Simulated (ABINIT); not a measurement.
The system is HgF2.

```
CELL_PARAMETERS angstrom
0.00000 2.77000 2.77000
2.77000 0.00000 2.77000
2.77000 2.77000 0.00000
ATOMIC_POSITIONS crystal
Hg 0.00000 0.00000 0.00000
F 0.75000 0.75000 0.75000
F 0.25000 0.25000 0.25000
```

Base run:

- Program: ABINIT 10.8.3 (patched build)
- Functional: LDA
- Potentials or basis: JTH PAW LDA v2.0
- Cutoff: 626 eV
- k mesh: 8 × 8 × 8
- Occupations: fermi-dirac, width 0.05 eV
- Spin: no spin polarisation

Its results: band gap on the k mesh 0.66 eV, direct; pressure -4.9 GPa.

Problem. The run is repeated on the same cell with these changes: functional from LDA to PBEsol; potentials or basis from JTH PAW LDA v2.0 to PseudoDojo NC SR PBEsol v0.4.1 standard; cutoff from 626 eV to 1143 eV; valence electrons from 26 to 34. What comes out?

Solution. Band gap on the k mesh 0.80 eV, direct; pressure -0.4 GPa.

Caveats: spin-orbit coupling is left out, which moves the levels of the heavy elements.

Not every run made on this cell is shown here.

Wall times with 3 atoms in the input: LDA band structure, 34 s; PBEsol band structure, 62 s. They ran on 4 MPI ranks of Intel Xeon Platinum 8488C (Sapphire Rapids). Launch command: `mpirun --bind-to none -np 4 abinit run.abi > log 2>&1`. Each time covers all that its run computed. The hosts were shared, so the times are rough.
